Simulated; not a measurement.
# Al3Cu2: how settings move the results

One table from this session's results is given with a row withheld; the runs are named, their logs left out.

Method: DFT r2SCAN, scalar-relativistic, plane waves, PAW for the base; runs at other levels say so in their headings and inputs.

1 further run of the same task is left out (set aside as unsound or not needed). Runs told in other sessions of the task aren't counted.

## The starting structure

The structure is trigonal, space group P-3m1 (No. 164). The conventional cell has a = 4.092 Å, b = 4.092 Å, c = 4.993 Å, α = 90.00°, β = 90.00°, γ = 120.00°. Al (site symmetry -3m) has 6 Cu at 2.49 Å in its first shell of neighbours. Around Al (site symmetry 3m) lie 5 Cu at 2.44 to 2.55 Å and 3 Al at 2.80 Å. Around Cu (site symmetry 3m) lie 8 Al at 2.44 to 2.55 Å.

Coordinates:

```
Al Cu
1.0
     4.09195    0.00000    0.00000
    -2.04598    3.54373    0.00000
     0.00000    0.00000    4.99278
Al Cu
3 2
Cartesian
  0.0000 0.0000 0.0000
  0.0000 2.3625 1.7471
  2.0460 1.1812 3.2457
  0.0000 2.3625 4.1915
  2.0460 1.1812 0.8013
```

The structure comes from the Materials Project (structure only); it is used as listed.

## The base run, which the others are set against

input.yaml reads:

```yaml
crystal:
  lattice:
    - [4.0919516368, 0.0, 0.0]
    - [-2.0459758184, 3.5437340685, 0.0]
    - [0.0, 0.0, 4.9927787]
  atoms:
    - { symbol: Al, position: [0.0, 0.0, 0.0] }
    - { symbol: Al, position: [0.33333333, 0.66666667, 0.34992535] }
    - { symbol: Al, position: [0.66666667, 0.33333333, 0.65007465] }
    - { symbol: Cu, position: [0.33333333, 0.66666667, 0.83951213] }
    - { symbol: Cu, position: [0.66666667, 0.33333333, 0.16048787] }
basis:
  ecutwfc: 500
kpoints:
  mp_grid: { grid: [12, 12, 8] }
hamiltonian:
  xc: r2scan
scf:
  occupations: { method: gaussian, width: 0.1 }
output:
  forces: true
  stress: true
  eigenvalues: true
  populations: true
  write_density: true
  write_potential: true
  elf: true
  volumetric_format: npy
```

Its results, from an earlier run: -2976.9344 eV/atom at zero smearing, pressure 0.50 GPa, largest force 0.017 eV/Å, no gap on the mesh, in 9 SCF cycles and 34 s.

Set-up of the first run:

input.yaml reads:

```yaml
crystal:
  lattice:
    - [4.0919516368, 0.0, 0.0]
    - [-2.0459758184, 3.5437340685, 0.0]
    - [0.0, 0.0, 4.9927787]
  atoms:
    - { symbol: Al, position: [0.0, 0.0, 0.0] }
    - { symbol: Al, position: [0.3333333333, 0.6666666667, 0.34992535] }
    - { symbol: Al, position: [0.6666666667, 0.3333333333, 0.65007465] }
    - { symbol: Cu, position: [0.3333333333, 0.6666666667, 0.83951213] }
    - { symbol: Cu, position: [0.6666666667, 0.3333333333, 0.16048787] }
basis:
  ecutwfc: 420
kpoints:
  mp_grid: { grid: [12, 12, 8] }
hamiltonian:
  xc: lda
scf:
  occupations: { method: gaussian, width: 0.1 }
output:
  forces: true
  stress: true
  eigenvalues: true
relax:
  adjacent_minimum: "off"
  f_tol: 0.01
  max_steps: 60
  cell: { stress_tol: 0.05 }
```

Launch:

```sh
$ dft run input.yaml --threads 1 --pin off --max-ram 2560MiB --backend cpu --events-out ev --progress --plain --runs-dir out
```

Steps of the session up to this table: Relaxation, functional: LDA; Relaxation, functional: PBEsol; Relaxation, functional: PBE; Relaxing with functional r2SCAN.

One table of the session follows, with a row left open; its other results are not shown here.

It belongs to the step «The sweep of the functional of a full relaxation side by side». 

```
functional  a (Å)  c (Å)  volume (Å³/atom)
       LDA  4.055  4.933             14.05
    PBEsol  4.099  4.982             14.50
       PBE  4.143  5.040             14.98
    r2SCAN      ?      ?                 ?
```

Estimate the missing values for r2SCAN.

**Answer.** a (Å): 4.102; c (Å): 4.990; volume (Å³/atom): 14.54. In the column «a (Å)» it lies between PBEsol (4.099) and PBE (4.143).

Wall times with 5 atoms in the input, where recorded: LDA cell relaxation, 47 s; PBE cell relaxation, 54 s; PBEsol cell relaxation, 54 s; r2SCAN cell relaxation, 80 s; r2SCAN single point, 86 s. They ran on one thread of Intel Xeon at 2.5 GHz (Skylake/Cascade Lake) or virtual AMD Turin (Zen 5). Each time covers all that its run computed. The hosts were shared, so the times are rough. The program was a development build.
